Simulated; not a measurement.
HgBr: competing structures

Method: DFT PBE, scalar-relativistic, plane waves, PAW. Settings: cutoff 420 eV, Γ-centred meshes no coarser than 0.19 Å⁻¹ for metals and 0.3 Å⁻¹ for insulators (2π included), Gaussian smearing.

Temperature and zero-point effects are left out. Larger cells and other orderings weren't all tried, so the list isn't exhaustive. The k mesh leaves about 4 meV/atom of noise in metals. Weakly bound directions are ill-defined at this level, which has no dispersion term (HgBr I4/mmm, HgBr Cmcm). Spin–orbit coupling is left out. No run is spin-polarised.

| # | started from | space group | atoms | V (Å³/atom) | ΔE (meV/atom) | gap on mesh (eV) |
| --- | --- | --- | --- | --- | --- | --- |
| 1 | database cell | I4/mmm (No. 139) | 4 | 34.9 | 0 | 2.44 |
| 2 | sites of a reported ZrSi cell, changed | Cmcm (No. 63) | 4 | 35.3 | 255 | 0.00 |
| 3 | zinc blende type | F-43m (No. 216) | 2 | 41.1 | 327 | 0.00 |
| 4 | caesium chloride type | Pm-3m (No. 221) | 2 | 27.3 | 395 | 0.00 |

The lowest structure: Space group I4/mmm (No. 139), tetragonal, a = 4.967 Å, c = 11.306 Å. Around Hg lie 1 Br at 2.56 Å and 1 Hg at 2.61 Å; around Br lie 1 Hg at 2.56 Å. Its energy against the elements is -0.430 eV/atom. The zero of energy is the lowest elemental structures computed at the same level; no fitted shifts are applied.

Space group I4/mmm (No. 139). a = 4.967 Å, b = 4.967 Å, c = 11.306 Å, α = 90.00°, β = 90.00°, γ = 90.00°
```json
{"atom": "Hg", "site": "4e", "symmetry": "4mm", "x": "0.0000", "y": "0.0000", "z": "0.1155"}
{"atom": "Br", "site": "4e", "symmetry": "4mm", "x": "0.0000", "y": "0.0000", "z": "0.3421"}
```

The second: Space group Cmcm (No. 63), orthorhombic, a = 4.197 Å, b = 15.949 Å, c = 4.214 Å. Around Hg lie 4 Br at 2.97 Å; Br is coordinated by 4 Hg at 2.97 Å.

Timing: 9 of the runs behind this took 6.7 s to 7.9 min of wall time each (median 21 s), on one thread of Intel Xeon 6975P-C (Granite Rapids), where recorded. Some hosts were shared, and the program was a development build.
